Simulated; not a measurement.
# LiHg: where the heat goes in a short trajectory

All numbers below come from DFT PBE, scalar-relativistic, plane waves, PAW. The runs took a 420 eV cutoff, a shifted (0.5, 0.5, 0.5 steps) 2×2×2 mesh and Fermi–Dirac smearing (0.16 eV). The mesh is coarse. Spin–orbit coupling is left out, which can shift energies with elements as heavy as these. No spin polarisation.

16 atoms start on the lattice sites below (V = 301.2 Å³, 1.06 times the source cell's; static pressure 0.33 GPa, largest force component 0.00 eV/Å) with velocities drawn for 1800 K; Langevin thermostat aiming at the same temperature, at which the real crystal may have melted, fixed cell, 48 steps of 3 fs.

```xyz
16
Lattice="0.0000 0.0000 -6.7029 0.0000 -6.7029 0.0000 -6.7029 0.0000 0.0000" Properties=species:S:1:pos:R:3 pbc="T T T"
Li   -3.3515   -3.3515   -3.3515
Li   -3.3515   -3.3515    0.0000
Li   -3.3515    0.0000   -3.3515
Li   -3.3515    0.0000    0.0000
Li    0.0000   -3.3515   -3.3515
Li    0.0000   -3.3515    0.0000
Li    0.0000    0.0000   -3.3515
Li    0.0000    0.0000    0.0000
Hg   -1.6757   -1.6757   -1.6757
Hg   -1.6757   -1.6757   -5.0272
Hg   -1.6757   -5.0272   -1.6757
Hg   -1.6757   -5.0272   -5.0272
Hg   -5.0272   -1.6757   -1.6757
Hg   -5.0272   -1.6757   -5.0272
Hg   -5.0272   -5.0272   -1.6757
Hg   -5.0272   -5.0272   -5.0272
```

```csv
t (fs),T (K),kinetic energy (meV/atom),potential energy over the first frame (meV/atom),P with the kinetic part (GPa)
0.0,1688,218.1,0.0,1.57
9.0,1416,183.0,29.0,2.10
18.0,997,128.9,98.0,3.38
27.0,557,72.0,151.0,4.25
36.0,898,116.1,120.6,3.94
45.0,1686,218.0,59.8,3.19
54.0,1647,212.9,37.4,2.66
63.0,1260,162.9,57.5,2.92
72.0,900,116.3,87.8,3.43
81.0,762,98.5,102.1,3.76
90.0,798,103.2,88.9,3.62
99.0,882,114.1,75.8,3.50
108.0,785,101.5,76.4,3.52
117.0,880,113.8,81.9,3.76
126.0,872,112.6,86.4,3.92
135.0,940,121.5,97.3,4.34
144.0,796,102.9,115.0,4.77
```

T counts 3N degrees of freedom. Means over every step of the second half, not only the rows shown: T = 841 K, kinetic energy 108.7 meV/atom, potential energy 89.3 meV/atom, P = 3.82 GPa.

Question: Does the potential energy follow equipartition for harmonic vibrations?

Answer: In a harmonic crystal each vibration holds as much potential as kinetic energy on average; T is counted on all 3N degrees of freedom here, and the thermostat also drives the centre of mass, which has no potential energy, so the share is (N − 1)/N of the kinetic energy, 101.9 meV/atom. The run has 89.3, a ratio of 0.88. That is near one, as for a crystal vibrating about its sites. The time step adds a little: a Verlet scheme lowers a mode's mean kinetic energy against its potential energy by the factor 1 − (ωΔt)²/4. So short a run gives a rough mean. T is still well under the temperature that the thermostat aims for. Electronic entropy is part of the potential energy at this smearing.

Question: Split the rise of pressure into the kinetic part and the rest. Can a thermal Grüneisen parameter be estimated?

Answer: The program counts the kinetic part as N k_B T/V = 0.62 GPa. The pressure lies 3.49 GPa over the static one in all, so the forces add 2.88 GPa. For a harmonic mode with ω ∝ V^(−γ) and an amplitude that scales with the cell, the forces add (2γ − 2/3)U/V, which needs no equipartition; when U equals the kinetic energy K, this and the kinetic part 2K/(3V) sum to the Mie–Grüneisen γE_th/V. With U = N × 89.3 meV, γ = 1/3 + V ΔP_forces/(2U) = 2.23, for harmonic vibrations a mean over the modes weighted by their potential energy, for uniform scaling of the cell (in a layered or otherwise anisotropic crystal this differs from γ under hydrostatic pressure). Most solids fall between 1 and 3, and tetrahedral, framework and layered ones often lower; anharmonic motion and pressure swings in a cell of 16 atoms make this value uncertain by tenths or more.

Cost: 1 run of about 11 core-minutes (earlier runs that led there not counted), on Arm Neoverse V1 (shared hosts).